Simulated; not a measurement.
**RbBr: a single-point run**

The task is a single-point run on RbBr. The structure is shown as the input types it.

The COD entry's cell or inner coordinates are ideal or old and differ from later refinements, so a difference from it is no clean test against experiment.

Program: an electronic-structure code. Level of theory: DFT, r2SCAN, PAW with the program's default frozen-core files, scalar-relativistic; levels and slopes on a fine mesh, independent-particle optical spectra. These are calculated values, not measurements.

### Step 1. The system as given

It takes space group Fm-3m (No. 225, cubic). The conventional cell has a = 6.923 Å, b = 6.923 Å, c = 6.923 Å, α = 90.00°, β = 90.00°, γ = 90.00°. Rb (site symmetry m-3m) has 6 Br at 3.46 Å as nearest neighbours. Around Br (site symmetry m-3m) lie 6 Rb at 3.46 Å.

Coordinates:

```xyz
2
Lattice="0.0000 3.4617 3.4617 3.4617 0.0000 3.4617 3.4617 3.4617 0.0000" Properties=species:S:1:pos:R:3 pbc="T T T"
Rb    0.0000    0.0000    0.0000
Br    3.4617    3.4617    3.4617
```

### Step 2. Running it

input.yaml reads:

```yaml
crystal:
  lattice:
    - [0.0, 3.46173422789, 3.46173422789]
    - [3.46173422789, 0.0, 3.46173422789]
    - [3.46173422789, 3.46173422789, 0.0]
  atoms:
    - { symbol: Rb, position: [0.0, 0.0, 0.0] }
    - { symbol: Br, position: [0.5, 0.5, 0.5] }
kpoints:
  mp_grid: { grid: [6, 6, 6] }
scf:
  occupations: { method: methfessel_paxton, width: 5.0 }
  max_iter: 50
hamiltonian:
  xc: r2scan
  pseudopotentials: { kind: paw }
output:
  forces: true
  stress: true
  eigenvalues: true
  eigenstates:
    nscf_kmesh: { grid: [10, 10, 10] }
    de_dk: true
    e_range: [-9, 14.89098441092]
  optics:
    e_range: [0, 30]
    de: 0.2
    sigma: 0.1
    bands: { spectra_wanted_up_to: 30 }
    nscf_kmesh: { grid: [10, 10, 10] }
checkpoint:
  write: ck
  write_wavefunctions: false
```

Command:

```console
> dft run input.yaml --threads 1 --pin off --max-ram 3072MiB --backend cpu --events-out ev --progress --plain --runs-dir out
```

What happens when this is run?

The run converged and reported no error. Convergence says nothing about whether the input makes sense.

The suspect setting: scf.occupations.method is methfessel_paxton; scf.occupations.width is 5.0. Occupations are smeared over electronvolts, wider than many features of the bands.

To check: delete scf.occupations.width (the default then holds) and set scf.occupations.method to fixed.

Of two timed runs behind this (inputs of 2 atoms), the shorter took 82 s of wall time and the longer 3.1 min, on one thread of Arm Neoverse V2. Among them: r2SCAN band structure, 82 s. The hosts were shared, and the program was a development build.
